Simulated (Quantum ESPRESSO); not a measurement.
YSi2: equation of state with PBE

Crystal: YSi2.

```
CELL_PARAMETERS angstrom
3.85000 0.00000 0.00000
-1.92500 3.33420 0.00000
0.00000 0.00000 4.14000
ATOMIC_POSITIONS crystal
Y 0.00000 0.00000 0.00000
Si 0.66667 0.33333 0.50000
Si 0.33333 0.66667 0.50000
```

| Property | Result |
| --- | --- |
| Program | Quantum ESPRESSO 7.5 |
| Task | equation of state |
| Functional | PBE |
| Potentials or basis | SSSP 1.3 efficiency PBE |
| Cutoff | 748 eV |
| Density cutoff | 5987 eV |
| k mesh | 8 × 8 × 7 |
| Occupations | fermi-dirac, width 0.05 eV |
| Spin | no spin polarisation |
| Mixing beta | 0.5 |
| Most SCF iterations | 120 |
| SCF threshold | 6e-10 Ry |

```yaml
Equilibrium_volume: "19.49 Å³/atom (rough: see the caveat)"
Bulk_modulus_at_fixed_shape_and_positions: 89 GPa (rough)
```

Energy against volume, from the lowest point:
```tsv
volume (Å³/atom)	energy (meV/atom)
16.652	147.51
17.006	106.42
17.360	72.90
17.715	46.18
18.069	25.50
18.423	10.25
18.777	0.00
```

All runs of the series together: 4.5 min on 1 thread of Arm Neoverse V1, with other jobs on the host.

Caveat: the minimum lies near or beyond the end of the volumes run; the cell was scaled at fixed shape and fractional positions, which overstates the stiffness of a crystal with free parameters, most of all of layers and chains.
